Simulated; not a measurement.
NaLuS2 (R-3m), elastic constants by finite strains: input and output

Computed with PBEsol, PAW on the program's default frozen-core files (fitted under PBE), scalar-relativistic; not a measurement.

Cell and atoms were relaxed beforehand by PAW with this functional.

Launched as:

```sh
dft run input.yaml --threads 2 --pin off --max-ram 5120MiB --backend cpu --events-out ev --progress --plain --runs-dir out
```

input.yaml:

```yaml
crystal:
  lattice:
    - [1.92442188269, 1.11106549201, 6.58466098233]
    - [-1.92442188269, 1.11106549201, 6.58466098233]
    - [0.0, -2.22213098401, 6.58466098233]
  atoms:
    - { symbol: Na, position: [0.5, 0.5, 0.5] }
    - { symbol: Lu, position: [0.0, 0.0, 0.0] }
    - { symbol: S, position: [0.258686414199, 0.258686414199, 0.258686414199] }
    - { symbol: S, position: [0.741313585801, 0.741313585801, 0.741313585801] }
kpoints:
  mp_grid: { grid: [6, 6, 6] }
scf:
  occupations: { method: fixed }
hamiltonian:
  xc: pbesol
  pseudopotentials: { kind: paw }
elastic:
  mode: relaxed_ion
  stencil: two_point
  amplitude: 0.005
```

The program printed:

```
Warning: RAYON_NUM_THREADS=2 ignored (pool sized by the plan → 2); use --threads N
Engine: dft, aarch64-unknown-linux-gnu
Pseudopotentials: kind: paw
Pseudopotential: Na, paw, valence charge 9, recommended cutoff 420 eV (normal), Na.paw
Pseudopotential: Lu, paw, valence charge 25, recommended cutoff 420 eV (normal), Lu.paw
Pseudopotential: S, paw, valence charge 6, recommended cutoff 420 eV (normal), S.paw
Functional definition: PBEsol
  exchange = pbesol_x
  correlation = pbesol_c
Crystal: 4 atoms, lattice volume = 84.474 Å³
Basis set: ecut = 420 eV, 1661 PW (Γ), exchange–correlation on 96×96×96 points (8 copies of the dense FFT grid, shifted against one another)
Bands: 28, of which v1, the nominal top of the filled ones, is band 23 counted from 1 (22 counted from 0)
Symmetry: 12 space group operations
Space group: R-3m (ITA 166), of the structure as read, at distance tolerance 4.4e-5 Å
k-points: 32 of 216
Non-local potential: Na, projectors of the file, l = 0: 3, l = 1: 2, l = 2: 1
Non-local potential: Lu, projectors of the file, l = 0: 3, l = 1: 2, l = 2: 2, l = 3: 3
Non-local potential: S, projectors of the file, l = 0: 2, l = 1: 2, l = 2: 2
PAW form: soft (Blöchl's): semilocal exchange-correlation on the pseudo side does not see the compensation charge
PAW frozen core: Na, regenerated for the run's functional, and the local potential with it (the file was generated under x = pbe(κ = 0.804, μ = 0.2195149727645171), c = pbe(β = 0.06672455060314922))
PAW frozen core: Lu, regenerated for the run's functional, and the local potential with it (the file was generated under x = pbe(κ = 0.804, μ = 0.2195149727645171), c = pbe(β = 0.06672455060314922))
PAW frozen core: S, regenerated for the run's functional, and the local potential with it (the file was generated under x = pbe(κ = 0.804, μ = 0.2195149727645171), c = pbe(β = 0.06672455060314922))
PAW one-centre angular grid: Na, 110 points (default); XC on 64 Gauss nodes
[... 172 lines left out ...]
  reference relaxed by the batch: 3 steps; max|allowed force component| 1.96e-4 eV/Å at the deck's positions, 1.10e-8 at the last accepted step, 1.46e-8 by the solve of record
  largest displacement 2.1e-5 Å; the constants are those of the deck's cell at these positions:
  atoms:
    - { symbol: Na, position: [0.5, 0.5, 0.49999999999999994] }
    - { symbol: Lu, position: [-2.012770668321894e-37, 2.044507575360867e-37, 1.5868453519522294e-39] }
    - { symbol: S, position: [0.2586874653993131, 0.2586874653993131, 0.25868746539931303] }
    - { symbol: S, position: [0.741312534600687, 0.741312534600687, 0.7413125346006869] }
  C = ∂σ_k/∂η_j (tension-positive GPa; Voigt order 11 22 33 23 13 12):
       117.941     28.679     25.862      6.814      0.000     -0.000
        28.679    117.941     25.862     -6.814     -0.000     -0.000
        25.809     25.809     75.910     -0.000     -0.000     -0.000
         6.819     -6.819     -0.000     28.878     -0.000     -0.000
         0.000     -0.000      0.000      0.000     28.878      6.819
        -0.000      0.000     -0.000     -0.000      6.814     44.631
  reference stress σ⁰ (GPa):     -0.059     -0.059     -0.015      0.000     -0.000     -0.000
  C* (energy form; C + prestress term) asymmetry max|C*_kj − C*_jk| = 8.300e-3 GPa — a small one proves nothing (zero by symmetry where the batch's group is 432, −43m or m−3m); a large one is finite-difference/SCF noise where ...
  moduli (Voigt/Reuss/Hill, GPa): K = 52.50/50.21/51.35   G = 35.91/33.22/34.57   E = 84.69   ν = 0.225
  mechanically stable: yes (min eigenvalue of sym C = 26.34 GPa)
  strain η (Voigt 11):  stress-route row diagonal C_11 = 117.94 GPa, energy-path curvature d²(F+E_count+ΔE)/dδ²/Ω₀ = 117.97 GPa
         δ    σ_11 (GPa)             F (eV)   n_scf  n_hpsi   n_pw
    -5.000e-3      -0.6571      -17864.5438077       7   30877   1661   relax 4 steps, max|allowed force component| 1.52e-5 eV/Å
     5.000e-3       0.5223      -17864.5441297       6   30214   1689   relax 3 steps, max|allowed force component| 2.64e-6 eV/Å
  strain η (Voigt 33):  stress-route row diagonal C_33 = 75.91 GPa, energy-path curvature d²(F+E_count+ΔE)/dδ²/Ω₀ = 75.87 GPa
         δ    σ_33 (GPa)             F (eV)   n_scf  n_hpsi   n_pw
    -5.000e-3      -0.3981      -17864.5442004       7   14671   1663   relax 3 steps, max|allowed force component| 3.08e-7 eV/Å
     5.000e-3       0.3610      -17864.5442880       8   17494   1678   relax 3 steps, max|allowed force component| 5.74e-7 eV/Å
  strain η (Voigt 23):  stress-route row diagonal C_44 = 28.88 GPa, energy-path curvature d²(F+E_count+ΔE)/dδ²/Ω₀ = 28.89 GPa
         δ    σ_23 (GPa)             F (eV)   n_scf  n_hpsi   n_pw
    -5.000e-3      -0.1431      -17864.5445568       8   31734   1669   relax 4 steps, max|allowed force component| 1.78e-7 eV/Å
     5.000e-3       0.1457      -17864.5445544       7   30493   1669   relax 3 steps, max|allowed force component| 4.96e-6 eV/Å
```

Self-consistency was reached.

**Elastic constants**

Elastic constants of a crystal by Kohn-Sham DFT: slopes of the stress over finite engineering strains of the given cell, Voigt indices, Cartesian axes as in the input.

```
Pressure at rest         : 0.044 GPa
Least elastic eigenvalue : 26.34 GPa
Elastically stable       : yes
```

```
index  elastic (GPa)
   11          117.9
   12          28.68
   13          25.84
   14           6.82
   33          75.91
   44          28.88
```

**Strained cells**

Stress of each strained cell less that at rest, tension positive.

```tsv
strain component	strain	stress xx (GPa)	stress yy (GPa)	stress zz (GPa)	stress yz (GPa)	stress xz (GPa)	stress xy (GPa)	relaxation steps
xx	-0.005	-0.598	-0.1448	-0.1318	-0.0361	0	0	4
xx	0.005	0.5814	0.142	0.1262	0.0321	0	0	3
zz	-0.005	-0.1326	-0.1326	-0.3833	0	0	0	3
zz	0.005	0.126	0.126	0.3758	0	0	0	3
yz	-0.005	-0.0349	0.032	-0.0029	-0.1431	0	0	4
yz	0.005	0.0332	-0.0362	-0.0029	0.1457	0	0	3
```

Elastic moduli:

Hill averages of a grain aggregate, Debye temperature from the mean sound speed over directions.

```
Bulk modulus                     : 51.35 GPa
Shear modulus                    : 34.57 GPa
Young modulus                    : 84.69 GPa
Poisson ratio                    : 0.2251
Bulk over shear modulus          : 1.486
Elastic anisotropy index         : 0.4494
Least young modulus              : 64.93 GPa
Largest young modulus            : 109.9 GPa
Longitudinal sound speed         : 4349 m/s
Transverse sound speed           : 2590 m/s
Elastic debye temperature        : 305.5 K
Linear compressibility (x, y, z) : 5.112, 5.112, 9.694 1/TPa
```

Limits of these numbers: frozen-core PAW files fitted under PBE, their cores solved anew for the functional of the run.

Time and hardware: 2.3 min on 2 threads of Arm Neoverse V1, on a shared host, peak memory 0.54 GiB.
